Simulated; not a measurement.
# GeAs: response to strain

Aim: deform GeAs (equal xx and yy strain of -2 %) and compute stress, forces and field gradients with LAPW, PAW and all-electron datasets made for the crystal.

Program: an electronic-structure code. Level of theory: DFT LDA, scalar-relativistic. These are calculated values, not measurements.

## Step 1: Starting point

The structure is tetragonal, space group I4mm (No. 107). Conventional cell: a = 3.715 Å, b = 3.715 Å, c = 5.832 Å, α = 90.00°, β = 90.00°, γ = 90.00°. Around Ge (site symmetry 4mm) lie 5 As at 2.41 to 2.67 Å. As (site symmetry 4mm) is surrounded by 5 Ge at 2.41 to 2.67 Å.

As a file:

```xyz
2
Lattice="-1.8575 1.8575 2.9160 1.8575 -1.8575 2.9160 1.8575 1.8575 -2.9160" Properties=species:S:1:pos:R:3 pbc="T T T"
Ge    0.0000    0.0000    0.0000
As    0.0000    0.0000    2.4144
```

Atoms are numbered in the order of the input: Ge1, As2.

## Step 2: After the deformation

Space group I4mm before, I4mm after.

## Step 3: All-electron LAPW

File input.yaml:

```yaml
crystal:
  lattice:
    - [-1.82035, 1.82035, 2.916]
    - [1.82035, -1.82035, 2.916]
    - [1.82035, 1.82035, -2.916]
  atoms:
    - { symbol: Ge, position: [0.0, 0.0, 0.0] }
    - { symbol: As, position: [0.414, 0.414, 0.0] }
kpoints:
  mp_grid: { grid: [14, 14, 14] }
  band_path:
    path:
      - [0.0, 0.0, 0.0]
      - [0.0, 0.0, 0.5]
      - [0.25, 0.25, 0.25]
      - [0.0, 0.5, 0.0]
      - [0.0, 0.0, 0.0]
      - [0.5, 0.5, -0.5]
      - [0.3474259761, 0.6525740239, -0.3474259761]
      - [-0.3474259761, 0.3474259761, 0.3474259761]
      - [0.0, 0.0, 0.0]
    npoints: 5
scf:
  occupations: { method: fermi_dirac, width: 0.05 }
hamiltonian:
  xc: lda
  pseudopotentials: { kind: all_electron, lapw: { basis_error: 0.0005 } }
output:
  forces: true
  stress: true
  eigenvalues: true
```

Started as:

```bash
$ dft run input.yaml --threads 1 --pin off --max-ram 3072MiB --backend cpu --events-out ev --progress --plain --runs-dir out
```

Log, shortened:

```text
LAPW: plane waves up to 9.605 Å⁻¹, error target 5.0e-4 eV per atom; small_component_spin mean_spin; Ge in spheres of 1.212 Å, 22 of its electrons in bands, Dirac shells []; As in spheres of 1.202 Å, 23 of its electrons in bands, Dirac shells []
[...]
Pseudopotentials: kind: all_electron
Pseudopotential: Ge, LAPW, valence charge 22, Koelling and Harmon's equation, gaussian nucleus
Pseudopotential: As, LAPW, valence charge 23, Koelling and Harmon's equation, gaussian nucleus
Functional definition: SPW92
[...]
Crystal: 2 atoms, lattice volume = 38.651 Å³
Basis set: ecut = 351.5022144961125 eV, 565 PW (Γ), exchange–correlation at level 2
Bands: 27, of which v1, the nominal top of the filled ones, is band 23 counted from 1 (22 counted from 0)
Symmetry: 8 space group operations
Space group: I4mm (ITA 107), of the structure as read, at distance tolerance 3.4e-5 Å
k-points: 244 of 2744 (time reversal used)
[...]
SCF iter   1: F=—  HF=-118478.737455 eV  |F-HF|=—  |Δ(HF+E_count)|=         —  Δρ=2.22e-2  dr2=1.82e-1  ethr=4.02e-4  ⟨swp⟩=2.8  Hψ=41168  notcnv=0
[...]
the basis was enlarged: its passes take 25.5 KiB over the memory plan, 1 of 1 planned eigensolver slots
[...]
SCF iter   9: F=-118478.677210 eV  HF=-118478.677210 eV  |F-HF|=6.66e-9  |Δ(HF+E_count)|=   8.53e-8  Δρ=8.69e-6  dr2=3.21e-8  ethr=8.83e-10  ⟨swp⟩=2.0  Hψ=18455  notcnv=0
[...]
NSCF: frozen V_eff on 41 k-points
SCF converged after 9 iterations
Free energy (F): -118478.677210 eV
[...]
E sigma→0 (E₀):  -118478.674545 eV
Entropy (-TS):   -0.005329 eV (-2.665 meV/atom)
Fermi energy:    12.175958 eV
[...]
--- Forces (eV/Å), atoms counted from 1 ---
  atom   1  Ge    -0.00000000    -0.00000000    -0.49497928
  atom   2  As     0.00000000    -0.00000000     0.49498311
[...]
--- Stress (GPa, compression-positive) ---
        0.523250       0.000000      -0.000000
        0.000000       0.523250      -0.000000
       -0.000000      -0.000000       3.425997
  P = ⅓ Tr σ = 1.4908 GPa (14.908 kbar)
--- Band table (eV; the first three rows and the last of 244) ---
[...]
```

Run time: 68 s. Hardware: 1 thread of Intel Xeon 6975P-C (Granite Rapids), shared host; peak memory 0.82 GiB.

Read from it: pressure 1.49 GPa; no gap; largest force 0.495 eV/Å.

## Step 4: Frozen-core PAW

File input.yaml:

```yaml
crystal:
  lattice:
    - [-1.82035, 1.82035, 2.916]
    - [1.82035, -1.82035, 2.916]
    - [1.82035, 1.82035, -2.916]
  atoms:
    - { symbol: Ge, position: [0.0, 0.0, 0.0] }
    - { symbol: As, position: [0.414, 0.414, 0.0] }
kpoints:
  mp_grid: { grid: [14, 14, 14] }
scf:
  occupations: { method: fermi_dirac, width: 0.05 }
hamiltonian:
  xc: lda
  pseudopotentials: { kind: paw }
output:
  forces: true
  stress: true
  eigenvalues: true
  efg: { contact_densities: true }
  write_density: true
  write_potential: true
  elf: true
  volumetric_format: npy
```

Started as:

```bash
$ dft run input.yaml --threads 1 --pin off --max-ram 3072MiB --backend cpu --events-out ev --progress --plain --runs-dir out
```

Log, shortened:

```text
[...]
Pseudopotentials: kind: paw
Pseudopotential: Ge, paw, valence charge 14, recommended cutoff 420 eV (normal)
Pseudopotential: As, paw, valence charge 15, recommended cutoff 420 eV (normal)
[... 1 set-up line as earlier in the session ...]
[...]
Crystal: 2 atoms, lattice volume = 38.651 Å³
Basis set: ecut = 420 eV, 765 PW (Γ)
Bands: 19, of which v1, the nominal top of the filled ones, is band 15 counted from 1 (14 counted from 0)
[... 2 set-up lines as earlier in the session ...]
k-points: 244 of 2744 (time reversal used)
[...]
SCF iter   1: F=—  HF=-8989.332199 eV  |F-HF|=—  |Δ(HF+E_count)|=         —  Δρ=4.83e-3  dr2=4.23e-3  ethr=1.77e-3  ⟨swp⟩=5.8  Hψ=22165  notcnv=0
[...]
  atom   1  Ge    -0.00000000     0.00000000    -0.49371520
  atom   2  As     0.00000000     0.00000000     0.49371581
[...]
--- Stress (GPa, compression-positive) ---
        0.495531       0.000000      -0.000000
        0.000000       0.495531       0.000000
       -0.000000       0.000000       3.397048
  P = ⅓ Tr σ = 1.4627 GPa (14.627 kbar)
--- PAW observables at the nuclei: V_zz in 10²¹ V/m², potentials from the cell's mean, atoms counted from 1 ---
  atom   1  Ge V_zz =    -4.313185   η = 0.0000   by run symmetry: allowed
            electrostatic potential = -4323.907750 V   contact ρ = 209229.280110 e/Å³
  atom   2  As V_zz =    -4.883818   η = 0.0000   by run symmetry: allowed
            electrostatic potential = -4516.969002 V   contact ρ = 234363.650699 e/Å³
--- Band table (eV; the first three rows and the last of 244) ---
  k-point 0: bands = ["-24.8657", "-24.8613", "-24.8509", "-24.8448", "-24.8448", "-13.8252", "-13.8244", "-13.8233", "-13.8067", "-13.8067", "-3.4756", "8.6038", "9.8861", "9.8861", "10.1195", "14.6201", "15.4924", "15.4924", "16.9486"]
[...]
```

It took 11 s on 1 thread of Intel Xeon 6975P-C (Granite Rapids), shared host; peak memory 0.52 GiB.

Read from it: pressure 1.46 GPa; no gap; largest force 0.494 eV/Å; Vzz Ge1 -4.31 (η = 0.00), As2 -4.88 (η = 0.00) (10²¹ V/m²).

The fields are shown in the conventional cell of this run's space group, carried over from its grid by interpolation.

Density in a lattice plane of the grid's cell (edges 3.64 and 5.83 Å, at 0.000 of the third edge), which holds Ge and As.

Ten even steps from '0' (0.04 e/Å³) to '9' (56.50 e/Å³):
```
42000000000002
00000000000000
00000000000000
00000000000000
00000000000000
00000000000000
00000000000000
00000000000000
00000000000000
10000000000000
42000000000002
53100000000013
21000000000001
00000000000000
00000000000000
00000000000000
00000000000000
00000000000000
42000000000002
94000000000004
```
Columns run along the first of these edges and rows up along the second, over one cell in 14 and 20 even steps from the bottom left corner. Atoms in the plane (fractional): Ge at (0.00, 0.00), As at (0.00, 0.41).

ELF in the same plane.

Ten even steps from ' ' (0.03) to '@' (0.73):
```
    --++++==......==++++--  
----++++++--......--++++++--
++******==::..  ..::==******
****++==::..      ..::==++**
--::::..              ..::::
......                  ....
++====::..          ..::====
%%%%%%**==..      ..==**%%%%
@@@@@@%%**--..  ..--**%%@@@@
++**%%@@##==::..::==##@@%%**
----**%%##++::..::++##%%**--
==::++%%##++::..::++##%%++::
--==**##**==..  ..==**%%**==
##%%%%##**--..  ..--**##%%%%
@@@@@@##++::      ::++##@@@@
@@@@%%**--..      ..--**%%@@
******++--..      ..--++****
::--======::      ::======--
    ::====--..  ..--====::  
==  ..==++--......--++==..  
```
Columns run along the first of these edges and rows up along the second, over one cell in 14 and 20 even steps from the bottom left corner. Atoms in the plane (fractional): Ge at (0.00, 0.00), As at (0.00, 0.41).

Both are smooth fields of the valence electrons: close to the nuclei they are not physical.

The highest ELF values outside the cores: 0.76 on the As–Ge line, 1.1 Å from As; 0.69 beside As, off the lines to its neighbours, 0.9 Å from As.

## Step 5: All-electron PAW on datasets made for the crystal

Changes to input.yaml since step 4:

```diff
@@ -14,3 +14,3 @@
   xc: lda
-  pseudopotentials: { kind: paw }
+  pseudopotentials: { kind: all_electron, datasets: crystal }
 output:
@@ -20,5 +20 @@
   efg: { contact_densities: true }
-  write_density: true
-  write_potential: true
-  elf: true
-  volumetric_format: npy
```

Started as:

```bash
$ dft run input.yaml --threads 1 --pin off --max-ram 3072MiB --backend cpu --events-out ev --progress --plain --runs-dir out
```

Log, shortened:

```text
[...]
[... 1 set-up line as earlier in the session ...]
Pseudopotential: Ge, paw, valence charge 14, recommended cutoff 180 eV (normal), Koelling and Harmon's equation, gaussian nucleus
Pseudopotential: As, paw, valence charge 15, recommended cutoff 180 eV (normal), Koelling and Harmon's equation, gaussian nucleus
[... 1 set-up line as earlier in the session ...]
[...]
Crystal: 2 atoms, lattice volume = 38.651 Å³
Basis set: ecut = 180 eV, 195 PW (Γ)
Bands: 9, of which v1, the nominal top of the filled ones, is band 5 counted from 1 (4 counted from 0)
[... 2 set-up lines as earlier in the session ...]
k-points: 244 of 2744 (time reversal used)
[...]
SCF iter   1: F=—  HF=-118478.762228 eV  |F-HF|=—  |Δ(HF+E_count)|=         —  Δρ=2.50e-2  dr2=2.21e-1  ethr=2.62e-3  ⟨swp⟩=3.9  Hψ=15560  notcnv=0
[...]
--- Forces (eV/Å), atoms counted from 1 ---
  atom   1  Ge    -0.00000000    -0.00000000    -0.49516968
  atom   2  As     0.00000000    -0.00000000     0.49517015
[...]
--- Stress (GPa, compression-positive) ---
        0.521066       0.000000      -0.000000
        0.000000       0.521066       0.000000
       -0.000000       0.000000       3.425292
  P = ⅓ Tr σ = 1.4891 GPa (14.891 kbar)
  It holds what live shells' own plane waves past their cutoff add
--- PAW observables at the nuclei: V_zz in 10²¹ V/m², potentials from the cell's mean, atoms counted from 1 ---
  atom   1  Ge V_zz =    -4.321104   η = 0.0000   by run symmetry: allowed
            electrostatic potential = -4320.431214 V   contact ρ = 209295.709440 e/Å³
  atom   2  As V_zz =    -4.893501   η = 0.0000   by run symmetry: allowed
            electrostatic potential = -4513.447161 V   contact ρ = 234430.827521 e/Å³
--- Band table (eV; the first three rows and the last of 244) ---
  k-point 0: bands = ["-2.2814", "9.7965", "11.0806", "11.0806", "11.3139", "15.8143", "16.6874"]
[...]
```

Wall time 12 s (1 thread of Intel Xeon 6975P-C (Granite Rapids), shared host); peak memory 0.6 GiB.

Read from it: pressure 1.49 GPa; no gap; largest force 0.495 eV/Å; Vzz Ge1 -4.32 (η = 0.00), As2 -4.89 (η = 0.00) (10²¹ V/m²).

## Step 6: Side by side

Stress (GPa, compression positive):

```csv
method,xx,yy,zz,yz,xz,xy
LAPW,0.52,0.52,3.43,0.00,0.00,0.00
PAW,0.50,0.50,3.40,0.00,0.00,0.00
crystal datasets,0.52,0.52,3.43,0.00,0.00,0.00
```

Forces (eV/Å):

```csv
atom,LAPW x,LAPW y,LAPW z,PAW x,PAW y,PAW z,crystal datasets x,crystal datasets y,crystal datasets z
Ge1,0.000,0.000,-0.495,0.000,0.000,-0.494,0.000,0.000,-0.495
As2,0.000,0.000,0.495,0.000,0.000,0.494,0.000,0.000,0.495
```

```
          method  pressure (GPa)  largest force (eV/Å)  Vzz Ge1 (10²¹ V/m²)  Vzz As2 (10²¹ V/m²)  SCF cycles, all passes
            LAPW            1.49                 0.495                    –                    –                       9
             PAW            1.46                 0.494                -4.31                -4.88                       7
crystal datasets            1.49                 0.495                -4.32                -4.89                       9
```

## Step 7: What came out

```
                                 quantity                                           value
                                 pressure  LAPW 1.49, PAW 1.46, crystal datasets 1.49 GPa
largest shear or deviatoric stress (LAPW)                                        1.94 GPa
```

**Reading.** The largest part of the stress beyond the pressure is 1.94 GPa in size, in the zz component; the atoms are carried along and not relaxed. No run of the undeformed cell stands beside it, so the pressure holds what the given cell had before the change. PAW: stress within 0.03 GPa of LAPW, forces within 1 meV/Å. Crystal datasets: stress within 0.01 GPa of LAPW, forces within 1 meV/Å.
